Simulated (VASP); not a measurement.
Input of a VASP 6.6.1 run:

Contents of run.py:

```python
from ase.calculators.vasp import Vasp
from ase.dft.bandgap import bandgap
from ase.io import read

atoms = read('Li2S.cif')
calc = Vasp(
    directory='calc',
    xc='pbesol',
    pp='PBE',
    setups='recommended',
    prec='Accurate',
    encut=520,
    ediff=1e-07,
    ismear=-1,
    sigma=0.1,
    lreal=False,
    lasph=True,
    nelm=80,
    algo='Normal',
    isif=2,
    lwave=False,
    lcharg=True,
    kpts=[8, 8, 8],
    gamma=True,
)
atoms.calc = calc

print('energy (eV):', atoms.get_potential_energy())
print('free energy (eV):', atoms.get_potential_energy(force_consistent=True))
efermi = calc.get_fermi_level()
print('Fermi level (eV):', efermi)
path = atoms.cell.bandpath(npoints=40, eps=1e-4)
print('path:', path.path)
calc.set(kpts=path.kpts, reciprocal=True, icharg=11, isym=0, lcharg=False)
calc.calculate(atoms)
print('gap on the path (eV):', bandgap(calc, efermi=efermi)[0])
print('direct gap on the path (eV):', bandgap(calc, efermi=efermi, direct=True)[0])
```

File Li2S.cif:

```cif
data_Li2S
_cell_length_a 4.02273048
_cell_length_b 4.02273048
_cell_length_c 4.02273048
_cell_angle_alpha 60.00000000
_cell_angle_beta 60.00000000
_cell_angle_gamma 60.00000000
_space_group_name_H-M_alt 'P1'
_space_group_name_Hall 'P 1'
_space_group_IT_number 1
loop_
_space_group_symop_operation_xyz
'x,y,z'
loop_
_atom_site_label
_atom_site_type_symbol
_atom_site_symmetry_multiplicity
_atom_site_Wyckoff_symbol
_atom_site_fract_x
_atom_site_fract_y
_atom_site_fract_z
_atom_site_occupancy
S1 S 1 a 0.0000000000 0.0000000000 0.0000000000 1
Li1 Li 1 a 0.7500000000 0.7500000000 0.7500000000 1
Li2 Li 1 a 0.2500000000 0.2500000000 0.2500000000 1
```

Potentials or basis: VASP PAW PBE potentials, release 64 (S, Li_sv).

Launch:

```sh
$ python run.py
```

**Question.** Estimate the band gap along the path.

**Answer.** 3.22 eV, indirect (least direct gap 4.13 eV).

Levels at the corners of the path, in eV from the Fermi level:
```tsv
point	band 2	band 3	band 4	band 5	band 6	band 7	band 8	band 9	band 10
Γ	-45.14	-12.73	-1.69	-1.69	-1.69	2.44	4.46	4.46	4.46
X	-45.15	-12.16	-3.90	-3.15	-3.15	1.52	5.35	9.31	9.31
W	-45.16	-12.14	-3.55	-3.55	-3.51	3.65	5.49	7.17	7.17
K	-45.16	-12.16	-3.82	-3.70	-2.87	2.75	6.30	7.68	7.80
Γ	-45.14	-12.73	-1.69	-1.69	-1.69	2.44	4.46	4.46	4.46
L	-45.16	-12.28	-4.63	-2.21	-2.21	4.34	4.79	4.79	6.56
U	-45.16	-12.16	-3.82	-3.70	-2.87	2.75	6.30	7.68	7.80
W	-45.16	-12.14	-3.55	-3.55	-3.51	3.65	5.49	7.17	7.17
L	-45.16	-12.28	-4.63	-2.21	-2.21	4.34	4.79	4.79	6.56
K	-45.16	-12.16	-3.82	-3.70	-2.87	2.75	6.30	7.68	7.80
U	-45.16	-12.16	-3.82	-3.70	-2.87	2.75	6.30	7.68	7.80
X	-45.15	-12.16	-3.90	-3.15	-3.15	1.52	5.35	9.31	9.31
```

Caveat: the log is that of the step along the path at fixed density, whose energy, stress, charges and moments have no meaning.

Cost: the PBEsol band structure behind this (3 atoms in its input) needed 16 s of wall time on one MPI rank of AMD EPYC 9R45 (Zen 5). The host was shared with other jobs.
